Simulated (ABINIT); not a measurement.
Write the native input for ABINIT 10.8.3 (patched build) that does the following.

* Task: relaxation of cell and atoms
* Functional: PBE
* Potentials or basis: JTH PAW PBE v2.0
* Cutoff: 517 eV
* k mesh: 10 × 10 × 6
* Occupations: fermi-dirac, width 0.05 eV
* Spin: no spin polarisation
* Cell freedom (optcell): 2
* Cutoff smearing ecutsm (Ha): 0.5
* Optimiser (ionmov): 2
* Force stop (Ha/bohr): 5e-05
* Fine-grid cutoff: 1034.03 eV

Crystal: Ta2C.

```
CELL_PARAMETERS angstrom
3.10590 0.00000 0.00000
-1.55295 2.68979 0.00000
0.00000 0.00000 4.94640
ATOMIC_POSITIONS crystal
Ta 0.66667 0.33333 0.74799
Ta 0.33333 0.66667 0.25201
C 0.00000 0.00000 0.00000
```

The input as run:

run.abi

```
# Pseudopotentials
pp_dirpath "./"
pseudos "Ta.GGA_PBE-JTH.xml, C.GGA_PBE-JTH.xml"

# Structure
acell 3*1.0 Angstrom
rprim
     3.1059000000     0.0000000000     0.0000000000
    -1.5529500000     2.6897883016     0.0000000000
     0.0000000000     0.0000000000     4.9464000000
ntypat 2
znucl 73 6
natom 3
typat 1 1 2
xred
     0.6666666667     0.3333333333     0.7479900000
     0.3333333333     0.6666666667     0.2520100000
     0.0000000000     0.0000000000     0.0000000000
chkprim 0
chksymtnons 0
tolsym 1.0e-6

# Plane-wave basis
ecut 19.0
pawecutdg 38.0
pawxcdev 0
pawovlp -1

# k points
kptopt 1
ngkpt 10 10 6
nshiftk 1
shiftk 0.0 0.0 0.0

# Exchange and correlation
ixc 11

# Bands and occupations
nband 19
occopt 3
tsmear 0.05 eV

# SCF cycle
nstep 100
tolvrs 1.0e-9

# Output
iomode 3
prtwf 0
prtden 0
prteig 0
prtebands 0
enunit 1

# Relaxation
ionmov 2
ntime 60
tolmxf 5.0e-5
optcell 2
dilatmx 1.08
ecutsm 0.5
```

Potentials or basis: JTH PAW PBE v2.0.

The run is started by

```bash
$ abinit run.abi > log 2>&1
```

It gave:

```
Relaxed volume                                        : 13.97 Å³/atom
Relaxed cell                                          : a = 3.124 Å, b = 3.124 Å, c = 4.959 Å, α = 90.00°, β = 90.00°, γ = 120.00°
Space group after relaxing (to 0.05 Å)                : P-3m1 (No. 164)
Energy gained by relaxing                             : 2.8 meV/atom
Ionic steps                                           : 7
Pressure after relaxing                               : 0.0 GPa
Band gap on the k mesh                                : none (metal or under the smearing width)
Valence electrons inside the program's atomic spheres : Ta 10.60; C 2.50
```

It took 5.6 min on 1 thread of Arm Neoverse V1, with other jobs on the host, peak memory 0.17 GiB.
